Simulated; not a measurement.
# A series in displacement on Al₃GaN₄

Results calculated with an electronic-structure code, not measured. One atom of a crystal moved along a line, all else fixed, by plane-wave density functional theory with PAW datasets, free energies less that of the undisturbed cell, pressure positive in compression; scalar-relativistic.

The cell before atoms are moved (space group Pm, No. 6):
```
cell vectors (Å)
   5.0830     0.0000    -0.0002
   0.0000     3.1511     0.0000
  -0.0036     0.0000     5.4554
atoms (fractions of the cell vectors)
Al  0.50020  0.50000  0.16730
Al  0.00070  0.50000  0.83500
Al  0.00090  0.00000  0.33150
Ga  0.49940  0.00000  0.66620
N   0.11010  0.00000  0.66630
N   0.12280  0.50000  0.16720
N   0.62580  0.50000  0.84120
N   0.62370  0.00000  0.32530
```

Settings of every row: functional PBE; dispersion none; spin none; wave cutoff 420 eV; k mesh 6x8x4; occupations gaussian; smearing width 0.05 eV; k shift 0x0x0; start relaxed; moved atom 1; direction -0.81377, 0, -0.58119 Cartesian unit vector.

Limits: the cell comes from a prototype or a list of computed structures and needn't be the stable phase.

```csv
row,displacement (Å),pressure (GPa),energy change (eV a cell),force along direction (eV/Å summed over the moved atoms)
1,-0.2,1.07,0.3629,3.4598
2,-0.15,0.608,0.2088,2.6913
3,-0.1,?,?,?
4,-0.05,0.066,0.0242,0.9588
5,0,0.003,0,-0.0001
6,0.05,0.093,0.0252,-1.0196
7,0.1,0.344,0.103,-2.1008
8,0.15,0.766,0.2364,-3.247
9,0.175,1.044,0.325,-3.8456
10,0.2,1.369,0.4288,-4.4624
```

Question: what pressure and energy change should row 3 give?

Worked fit of pressure. Take t = displacement, in Å. The shown rows have t = -0.2, -0.15, -0.05, 0, 0.05, 0.1, 0.15, 0.175, 0.2. Least squares give pressure = −0.002 + 0.6357 × t + 30.512 × t² GPa; a straight line predicts inner rows, each left out in turn, worse (root mean square 0.45 against 0.022 GPa). The rows lie off it by -0.021, 0.019, 0.024, 0.005, -0.013, -0.023, -0.014, 0.000, 0.023 (root mean square 0.018 GPa), a smooth pattern that one more power would take up: the form is only approximate. The withheld row has t = -0.1, so the fit gives −0.002 + 0.6357 × (-0.1) + 30.512 × (-0.1)² = 0.240 GPa.

The calculation gave 0.27 GPa. The fit lies 0.030 GPa (11 % of the value, 2.2 % of the column's range) below it; its largest miss of a shown row is 0.024 GPa.

Worked fit of energy change. Take t = displacement, in Å. The shown rows have t = -0.2, -0.15, -0.05, 0, 0.05, 0.1, 0.15, 0.175, 0.2. Least squares give energy change = −0.00174 + 0.12811 × t + 9.9326 × t² eV a cell; a straight line predicts inner rows, each left out in turn, worse (root mean square 0.15 against 0.007 eV a cell). The rows lie off it by -0.0070, 0.0063, 0.0075, 0.0017, -0.0043, -0.0074, -0.0046, 0.0001, 0.0076 (root mean square 0.0058 eV a cell), a smooth pattern that one more power would take up: the form is only approximate. The withheld row has t = -0.1, so the fit gives −0.00174 + 0.12811 × (-0.1) + 9.9326 × (-0.1)² = 0.0848 eV a cell.

The calculation gave 0.0949 eV a cell. The fit lies 0.0101 eV a cell (11 % of the value, 2.4 % of the column's range) below it; its largest miss of a shown row is 0.0076 eV a cell.

The other values of row 3: force along direction 1.8566 eV/Å summed over the moved atoms.
